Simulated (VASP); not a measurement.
The system is CaHBr.

```
CELL_PARAMETERS angstrom
3.85800 0.00000 0.00000
0.00000 3.85800 0.00000
0.00000 0.00000 7.91100
ATOMIC_POSITIONS crystal
Br 0.50000 0.00000 0.33000
Br 0.00000 0.50000 0.67000
Ca 0.50000 0.00000 0.86000
Ca 0.00000 0.50000 0.14000
H 0.50000 0.50000 0.00000
H 0.00000 0.00000 0.00000
```

Base run:

| Item | Value |
| --- | --- |
| Program | VASP 6.6.1 |
| Functional | PBEsol |
| Potentials or basis | VASP PAW PBE potentials, release 64 (Br, Ca_sv, H) |
| Cutoff | 520 eV |
| k mesh | 8 × 8 × 4 |
| Occupations | gaussian, width 0.02 eV |
| Spin | no spin polarisation |

Its results: band gap on the k mesh 3.56 eV, indirect (least direct gap 3.93 eV).

Question: The run is repeated on the same cell with these changes: functional from PBEsol to r2SCAN. What comes out?

Answer: Band gap on the k mesh 4.27 eV, indirect (least direct gap 4.71 eV).

r2SCAN gives the wider gap, since meta-GGAs in the generalised Kohn-Sham scheme recover part of the derivative discontinuity.

Wall-clock times with 6 atoms in the input: PBEsol band structure, 1.7 min; r2SCAN band structure, 6.6 min. They ran on 2 MPI ranks of Intel Xeon 6975P-C (Granite Rapids). Launch command: `mpirun -np 2 vasp_std > vasp.out`. Each time covers all that its run computed. The hosts were shared with other jobs, which can slow a run.
